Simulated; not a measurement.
Input and command of a calculation (plane waves; scalar-relativistic PAW potentials unless the input names others):

```yaml
crystal:
  lattice:
    - [-1.350375639, 1.350375639, 6.1536394387]
    - [1.350375639, -1.350375639, 6.1536394387]
    - [1.350375639, 1.350375639, -6.1536394387]
  atoms:
    - { symbol: Mo, position: [0.3413338617, 0.3413338617, 0.0] }
    - { symbol: Mo, position: [0.6586661383, 0.6586661383, 0.0] }
    - { symbol: Rh, position: [0.0, 0.0, 0.0] }
basis:
  ecutwfc: 500
kpoints:
  mp_grid: { grid: [24, 24, 24] }
hamiltonian:
  xc: PBE-sol
scf:
  occupations: { method: gaussian, width: 0.1 }
  max_iter: 60
output:
  forces: true
  eigenvalues: true
  stress: true
```

```bash
dft run input.yaml --threads 4 --pin off --max-ram 10240MiB --backend cpu --events-out ev --progress --plain --runs-dir out
```

What will the program do with this input?

The program refuses it, because of an unknown functional (hamiltonian.xc: "r2scan" → "PBE-sol"; the functional meant is spelt pbesol). With the sound run's settings it is accepted.

Abridged log:
```
Error: YAML parse error: error: line 15 column 7: hamiltonian.xc: unknown variant `PBE-sol`, expected one of `lda`, `lda-pw`, `pw92`, `pbe`, `pbesol`, `rpbe`, `revpbe`, `blyp`, `pbe0`, `revpbe0`, `b3lyp`, `b3lyp5`, `hse06`, `wpbeh`, `hiss`, `lc_wpbe`, `cam_b3lyp`, `hf`, `r2scan`, `r2scanh`, `r2scan0`, `r2scan50`
  --> <input>:15:7
   |
13 |   mp_grid: { grid: [24, 24, 24] }
14 | hamiltonian:
15 |   xc: PBE-sol
   |       ^ hamiltonian.xc: unknown variant `PBE-sol`, expected one of `lda`, `lda-pw`, `pw92`, `pbe`, `pbesol`, `rpbe`, `revpbe`, `blyp`, `pbe0`, `revpbe0`, `b3lyp`, `b3lyp5`, `hse06`, `wpbeh`, `hiss`, `lc_wpbe`, `cam_b3lyp`, `hf`, `r2scan`, `r2scanh`, `r2scan0`, `r2scan50`
16 | scf:
17 |   occupations: { method: gaussian, width: 0.1 }
   |
```